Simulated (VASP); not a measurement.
## GaP: band structure with LDA

The system is GaP.

```xyz
4
Lattice="3.8417 0.0000 0.0000 -1.9209 3.3270 0.0000 0.0000 0.0000 6.3329" Properties=species:S:1:pos:R:3 pbc="T T T"
Ga    1.9209    1.1090    3.1668
Ga    0.0000    2.2180    0.0003
P     1.9209    1.1090    5.5346
P     0.0000    2.2180    2.3682
```

Measurements of this composition are mostly on another form, of space group No. 216.

```yaml
Program: VASP 6.6.1
Task: band structure
Functional: LDA
Potentials_or_basis: VASP PAW LDA potentials, release 64 (Ga_d, P)
Cutoff: 520 eV
k_mesh: 9 × 9 × 4
Occupations: gaussian, width 0.02 eV
Spin: non-collinear spin, zero start, spin-orbit coupling
Starting_moments: "[[0.0, 0.0, 0.0], [0.0, 0.0, 0.0], [0.0, 0.0, 0.0], [0.0, 0.0, 0.0]] μB"
Further_INCAR_settings: ALGO = Normal; EDIFF = 1e-07; NBANDS = 50
```

```json
{"Pressure": "-2.7 GPa", "Largest force": "0.008 eV/Å", "Net moment": "0.00 μB per cell", "Valence electrons inside the program's atomic spheres": "Ga 11.74; P 2.54"}
```

Forces on the atoms (eV/Å):
```
Ga   0.000  0.000 -0.008
Ga   0.000  0.000 -0.008
P    0.000  0.000  0.008
P    0.000  0.000  0.008
```

Moments on the atoms (μB; x, y, z):
```
Ga  0.00 0.00 0.00
Ga  0.00 0.00 0.00
P   0.00 0.00 0.00
P   0.00 0.00 0.00
```

It took 19 min on 1 thread of Intel(R) Xeon(R) Platinum 8488C (Sapphire Rapids), on a shared host, peak memory 0.6 GiB.
